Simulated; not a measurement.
One structure, 3 elements: TiRu, ZrRu, HfRu

Plane-wave DFT with scalar-relativistic PAW potentials, cutoff 420 eV, Γ-centred meshes chosen by cell and gap, Gaussian smearing with energies taken to zero width. Every cell was relaxed (cell and atoms) in a run of its own, within the symmetry of its start. Functional: PBE.

All members share space group Pm-3m and the same sites; only the element on one set of sites changes (Ti, Zr, Hf). Members needn't be the stable form of their composition. Energies over the elements, where given, are against the elements' standard states in the same functional (H₂, N₂, O₂ and halogens uncorrected, Hg as a solid). The first member:

Space group Pm-3m (No. 221). a = 3.081 Å, b = 3.081 Å, c = 3.081 Å, α = 90.00°, β = 90.00°, γ = 90.00°
```tsv
atom	site	symmetry	x	y	z
Ti	1b	m-3m	0.5000	0.5000	0.5000
Ru	1a	m-3m	0.0000	0.0000	0.0000
```

Problem. How do size, gap and binding change down the group?

Solution.
```tsv
compound	V (Å³/atom)	a (Å)	energy over elements (eV/atom)
TiRu	14.63	3.081	-0.750
ZrRu	17.48	3.270	-0.651
HfRu	17.13	3.248	-0.767
```

Over the series the volume has no steady trend down the group (least for Ti); all are metallic on the mesh; binding against the elements is strongest for Hf. Hf is no larger than Zr here (17.13 against 17.48 Å³/atom), as one expects from the lanthanide contraction and relativistic shrinking of 6s.

Spin-orbit coupling is left out, which matters for the bands of heavy elements.

Time and hardware: 7 timed runs behind this (inputs of 2 atoms) took 5.1 s to 1.8 min of wall time each (median 16 s), on 1 to 4 threads of various Arm Neoverse and Intel Xeon processors (where recorded). Launch command of the longest: `dft run input.yaml --threads 1 --pin off --max-ram 2560MiB --backend cpu --events-out ev --progress --plain --runs-dir out`. Some hosts were shared with other jobs. The program was a development build.
